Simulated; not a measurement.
# MnHg: course of a relaxation

Computed with DFT PBE, scalar-relativistic, plane waves, PAW. Settings: 420 eV cutoff, 12×12×12 k-mesh, Gaussian smearing of 0.10 eV, collinear spin.

What was changed: relaxed at 1 GPa.

Spin-orbit coupling is left out, which matters for the bands and energies of heavy elements.

Command:

```bash
dft run input.yaml --threads 1 --pin off --max-ram 2560MiB --backend cpu --events-out ev --progress --plain --runs-dir out
```

Input:

```yaml
crystal:
  lattice:
    - [3.3133397103, 0.0, 0.0]
    - [0.0, 3.3133397103, 0.0]
    - [0.0, 0.0, 3.3133397103]
  atoms:
    - { symbol: Mn, position: [0.5, 0.5, 0.5], spin: 4.3 }
    - { symbol: Hg, position: [0.0, 0.0, 0.0] }
basis:
  ecutwfc: 420
kpoints:
  mp_grid: { grid: [12, 12, 12] }
hamiltonian:
  xc: pbe
scf:
  occupations: { method: gaussian, width: 0.1 }
output:
  forces: true
  stress: true
  eigenvalues: true
  populations: true
magnetization:
  spin_polarized: true
relax:
  adjacent_minimum: "off"
  f_tol: 0.008
  max_steps: 50
  cell: { stress_tol: 0.08, p_target: 1.0 }
```

F is the free energy. Steps run on the plane waves of an earlier cell, but the last one, and at times one on the way, on a freshly chosen basis, so a repeated geometry can differ a little in energy. The relaxation lowers the enthalpy F + PV at the target pressure, so F itself can rise.

Steps:

```tsv
step	F − F(1) (eV)	largest force component (eV/Å)	V (Å³/atom)	P (GPa)
1	0.0000	0.000	18.187	0.79
2	0.0009	0.000	18.104	1.16
3	0.0005	0.000	18.140	1.00
4	0.0005	0.000	18.140	1.00
```

Relaxed structure:

```yaml
crystal:
  lattice:
    - [3.31045, 0.00000, 0.00000]
    - [0.00000, 3.31045, 0.00000]
    - [0.00000, 0.00000, 3.31045]
  atoms:
    - { symbol: Mn, position: [0.50000, 0.50000, 0.50000] }
    - { symbol: Hg, position: [0.00000, 0.00000, 0.00000] }
```

It takes space group Pm-3m (No. 221, cubic). The conventional cell has a = 3.310 Å, b = 3.310 Å, c = 3.310 Å, α = 90.00°, β = 90.00°, γ = 90.00°. Mn (site symmetry m-3m) has 8 Hg at 2.87 Å as nearest neighbours. Around Hg (site symmetry m-3m) lie 8 Mn at 2.87 Å.

The run converged. Time: 36 s on 1 thread of Arm Neoverse V1, on a shared host, peak memory 0.41 GiB.